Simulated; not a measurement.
## Relaxing Nb₂CS

Level of theory: DFT PBE, scalar-relativistic, plane waves, PAW. Cutoff 420 eV, Γ-centred k mesh, Gaussian smearing, no spin polarisation in the final step.

The start is a database structure of Nb₂CS, space group P6_3/mmc (No. 194).

```xyz
8
Lattice="3.3436 0.0000 0.0000 -1.6718 2.8956 0.0000 0.0000 0.0000 11.5809" Properties=species:S:1:pos:R:3 pbc="T T T"
Nb    1.6718    0.9652   10.4847
Nb    0.0000    1.9304    4.6943
Nb    0.0000    1.9304    1.0962
Nb    1.6718    0.9652    6.8867
C     0.0000    0.0000    0.0000
C     0.0000    0.0000    5.7905
S     0.0000    1.9304    8.6857
S     1.6718    0.9652    2.8952
```

Steps on the 12×12×4 mesh (8 atoms). 4 of 5 steps are shown, and the free energy counts from the last. Trial steps that were taken back and renewals of the plane-wave basis can be among the rows.

```
step  ΔF (meV/atom) V (Å³/atom) P (GPa) largest force component (eV/Å)
   1            2.9        14.02    -2.82                           0.057
   2            0.4        13.70     1.50                           0.063
   3           -0.1        13.81    -0.07                           0.002
   5            0.0        13.80    -0.01                           0.000
```

A final relaxation ran on a 12×12×4 mesh. The relaxed crystal, P6_3/mmc (No. 194):

```cif
data_structure
_symmetry_space_group_name_H-M 'P6_3/mmc'
_symmetry_Int_Tables_number 194
_cell_length_a 3.3078
_cell_length_b 3.3078
_cell_length_c 11.6516
_cell_angle_alpha 90.000
_cell_angle_beta 90.000
_cell_angle_gamma 120.000
_cell_volume 110.40
loop_
_atom_site_label
_atom_site_type_symbol
_atom_site_symmetry_multiplicity
_atom_site_Wyckoff_symbol
_atom_site_fract_x
_atom_site_fract_y
_atom_site_fract_z
_atom_site_occupancy
Nb1 Nb 4 f 0.66667 0.33333 0.90484 1
C1 C 2 a 0.00000 0.00000 0.00000 1
S1 S 2 d 0.33333 0.66667 0.75000 1
```

```json
{
 "Volume per atom": "13.80 Å³",
 "Density": "6.92 g/cm³",
 "Energy over the elements": "-0.83 eV/atom",
 "Gap on the 12×12×4 mesh": "0 eV (a metal)"
}
```

The zero of energy is the elements' standard structures at the same level; no fitted shifts are applied.

The final run used a 12×12×4 mesh on its 8-atom cell and 0.10 eV smearing. The k mesh leaves about 4 meV/atom of noise in metals.

Symmetry constrained the relaxation, so the result can be a saddle point.

Cost: 2 runs of about 1.4 core-minutes in all, on Arm Neoverse V1 (shared hosts).